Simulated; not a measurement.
## PW at several levels of theory

One geometry, relaxed with PBE, and single points on it; plane waves with PAW potentials, scalar-relativistic unless the row names spin-orbit coupling. No spin polarisation. Meshes are on the primitive cell of 8 atoms. Gaps are the least over mesh and band path; pressure is positive in compression. Smearing is Gaussian, 0.10 eV.

```cif
data_structure
_symmetry_space_group_name_H-M 'Pnma'
_symmetry_Int_Tables_number 62
_cell_length_a 5.7572
_cell_length_b 3.2678
_cell_length_c 6.2516
_cell_angle_alpha 90.000
_cell_angle_beta 90.000
_cell_angle_gamma 90.000
_cell_volume 117.61
loop_
_atom_site_label
_atom_site_type_symbol
_atom_site_symmetry_multiplicity
_atom_site_Wyckoff_symbol
_atom_site_fract_x
_atom_site_fract_y
_atom_site_fract_z
_atom_site_occupancy
P1 P 4 c 0.81547 0.75000 0.56619 1
W1 W 4 c 0.98629 0.75000 0.18807 1
```

```tsv
level	cutoff (eV)	k mesh	gap (eV)	pressure (GPa)	rough cost with bands (core-min)
PBE	420	6×12×6	0	0.0	4
```

**Question.** What do r2SCAN, PBE with spin-orbit coupling, PBEsol give on the same cell?

**Answer.**
```tsv
level	cutoff (eV)	k mesh	gap (eV)	pressure (GPa)	rough cost with bands (core-min)
r2SCAN	500	6×12×6	0	-3.2	7
PBE with spin-orbit coupling	420	6×12×6	0	0.0	12
PBEsol	420	6×12×6	0	-6.6	4
```

Spin-orbit coupling is left out except in a row that names it, which matters for the bands of heavy elements.

Hardware used for the timed runs behind this: 2 threads of Arm Neoverse V1. The hosts were shared, and the program was a development build.
